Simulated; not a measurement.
## Two inputs for Lu₂CdS₄

Cell: a computed structure from the Materials Project (it need not be an observed phase), taken as it stands.

Space group Fd-3m:1 (No. 227); a = 11.0438 Å.

```csv
site,Wyckoff,site symmetry,x,y,z
Lu,16c,.-3m,0.6250,0.3750,0.8750
Cd,8b,-43m,0.0000,0.0000,0.5000
S,32e,.3m,0.8666,0.8666,0.3666
```

One atom of each set is listed; the run and its k-mesh use a cell of 14 atoms with edges of 7.81, 7.81, 7.81 Å.

Reference run. Level of theory: DFT, PBE, plane waves and PAW, scalar-relativistic, 420 eV cutoff, Γ-centred 5×5×5 k-points, Fermi–Dirac smearing 0.02 eV.

Q: The input is changed as follows: `hamiltonian.hubbard`: not typed → {sites: [{species: S, l: p, u_eff: -5.0}]}; `scf.max_iter`: not typed → 80. What happens to V_zz (10²¹ V/m²) and η?

A: 

| site | V_zz reference | η reference | V_zz changed | η changed |
| --- | --- | --- | --- | --- |
| Lu | -0.98 | 0.00 | 0.033 | 0.00 |
| S | 5.94 | 0.00 | 6.18 | 0.00 |

The largest change of V_zz is on Lu, from -0.98 to 0.033. In per cent, |V_zz| changes by +4 on S (all sites that start above 0.5, bar those whose gradient vanishes or changes sign or whose main axis turns by over 40°). V_zz changes sign on Lu (same axis). Sites without a gradient aren't listed. At these positions the changed run has forces up to 0.3 eV/Å, so its atoms aren't at their own equilibrium. SCF iterations: 7 and 13. The changed input holds a negative U, so its numbers aren't properties of the crystal.

On the reference run: Without spin–orbit coupling the gradients at and beside Lu can be off by some per cent, at some sites by more.

Timing: of two timed runs behind this (inputs of 14 atoms), the shorter took 52 s of wall time and the longer 72 s, on one thread of Arm Neoverse V1. Launch command: `dft run input.yaml --threads 1 --pin off --max-ram 2560MiB --backend cpu --events-out ev --progress --plain --runs-dir out`. The hosts were shared, so the times are rough. The program was a development build.
